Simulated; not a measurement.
## CsHgCl3: strain energy, fitted

CsHgCl3, Pm-3m, a = 5.269 Å. The structure is a COD entry; whether it is the stable form wasn't checked. The program: PBEsol, PAW, 420 eV, Γ-centred 8×8×8 mesh on 5 atoms, Gaussian smearing 0.10 eV; no spin polarisation. Series: equal strain along all axes, cell held, atoms fixed by symmetry; x is the strain in per cent. y is the free energy over the unstrained cell, V0 = 29.262 Å³/atom.

```tsv
x (%)	y (meV/atom)
-4.5	?
-3.0	28.47
-1.5	6.60
0.0	0.00
1.5	6.08
3.0	22.61
4.5	47.69
```

Task: Fit y = c2 x² + c3 x³ to the other rows, turn c2 into a modulus, and predict the missing energy.

Result: Least squares on the rows shown. y = 2.8378 x² − 0.10739 x³. In eV per unit strain² c2 is 28.38; the stiffness is B for this strain (E = 9/2 B V0 ε², shape held): 2 × 28.38 × 160.2 / (9 × 29.262) = 35 GPa. The unstrained cell keeps some stress along the strain, worth a slope of 0.09 meV/atom per %, which the form leaves out. At x = -4.5 the fit asked for gives 67.25 meV/atom. The run gave 68.60 meV/atom, so the fit is 1.35 meV/atom too low, 2 % of the span of the series, against an rms of 0.07 meV/atom on the fitted rows. The row lies outside the fitted range. With a term in x⁴ added, a fit to the same known rows predicts 67.43 meV/atom, no real gain.

Spin–orbit coupling is left out, which can shift energies with elements as heavy as these.

Symmetry holds off the tilts and polar distortions that many cubic perovskites undergo.

Time and hardware: 7 of the runs behind this (PBEsol single point; inputs of 5 atoms) needed 10 to 12 s of wall time each (median 11 s), on one thread of Arm Neoverse V1. Launch command: `dft run input.yaml --threads 1 --pin off --max-ram 2560MiB --backend cpu --events-out ev --progress --plain --runs-dir out`. The hosts were shared, so the times are rough. The program was a development build.
